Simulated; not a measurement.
Crystal: ScSi.

```
Sc Si
1.0
     1.99696   -4.95349    0.00000
     1.99696    4.95349    0.00000
     0.00000    0.00000    3.66745
Sc Si
2 2
Direct
  0.86079 0.13921 0.25000
  0.13921 0.86079 0.75000
  0.58056 0.41944 0.25000
  0.41944 0.58056 0.75000
```

The cell is a database's computed one.

```yaml
Program: an electronic-structure code
Task: single point
Functional: PBEsol
Potentials_or_basis: built-in PAW
Cutoff: "420 eV (not typed: the program's choice for these potentials)"
k_mesh: 7 × 7 × 7
Occupations: fermi-dirac, width 0.05 eV
Spin: no spin polarisation
```

On this cell: pressure -2.8 GPa; largest force 0.074 eV/Å; band gap on the k mesh none (metal or under the smearing width).

The same run follows on a disturbed copy (atoms moved at random, drawn with an rms of 0.05 Å):

```
CELL_PARAMETERS angstrom
1.99696 -4.95349 0.00000
1.99696 4.95349 0.00000
0.00000 0.00000 3.66745
ATOMIC_POSITIONS crystal
Sc 0.87407 0.15928 0.25354
Sc 0.14582 0.86295 0.74379
Si 0.56769 0.41171 0.24186
Si 0.43305 0.58839 0.74360
```

Problem. What does the disturbed cell give?

Solution. The energy (extrapolated to zero smearing) moves by +11.3 meV/atom; pressure -2.6 GPa; largest force 0.586 eV/Å; band gap on the k mesh none (metal or under the smearing width).

Forces in eV/Å, atoms in the order of the input:
```
Sc  -0.358 -0.208 -0.245
Sc  -0.196  0.161  0.013
Si   0.450 -0.357  0.120
Si   0.105  0.404  0.112
```

Stress tensor (GPa, compression positive):
```
-3.77 -0.17  0.06
-0.17 -1.97 -0.39
 0.06 -0.39 -2.10
```

Caveats: the PAW data sets come from PBE, with cores solved anew for the run's functional, which leaves a small shift of forces and pressure.

Cost: of two timed runs behind this (PBEsol single point; inputs of 4 atoms), the shorter took 2 s of wall time and the longer 6.2 s, on 2 threads of Intel Xeon 6975P-C (Granite Rapids). Launch command: `dft run input.yaml --threads 2 --pin off --max-ram 5632MiB --backend cpu --events-out ev --progress --plain --runs-dir out`. The hosts were shared, and the program was a development build.
